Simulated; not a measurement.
# LaP: the effect of functional

The system is LaP.

```
CELL_PARAMETERS angstrom
0.00000 3.03245 3.03245
3.03245 0.00000 3.03245
3.03245 3.03245 0.00000
ATOMIC_POSITIONS crystal
La 0.00000 0.00000 0.00000
P 0.50000 0.50000 0.50000
```

The cell isn't the ideal one: volume scaled by 1.02.

Alike in all runs:

```yaml
Program: an electronic-structure code
Task: single point
Potentials_or_basis: all-electron LAPW, scalar-relativistic
Basis_error_allowed: 0.001 eV/atom
k_mesh: 8 × 8 × 8
Occupations: fermi-dirac, width 0.05 eV
Spin: no spin polarisation
```

```csv
functional,cutoff,gap on the mesh (eV),pressure (GPa)
LDA,149 eV (chosen from the basis error),?,?
PBEsol,150 eV (chosen from the basis error),none,-3.0
r2SCAN,150 eV (chosen from the basis error),0.10,0.3
```

Question: What does the run with functional LDA give?

Answer: gap on the mesh none; pressure -4.5 GPa.

Caveats: spin-orbit coupling is left out, which moves the levels of the heavy elements (some runs).

A k mesh can miss the band edges.

A gap of «none» marks a metal or a gap under the smearing width.

Wall-clock times with 2 atoms in the input: LDA single point, 2.5 s; PBEsol single point, 2.5 s; r2SCAN single point, 3.4 s. They ran on 2 threads of AMD EPYC 7R43 (Zen 3). This isn't a like-for-like benchmark. The hosts were shared with other jobs. The program was a development build.
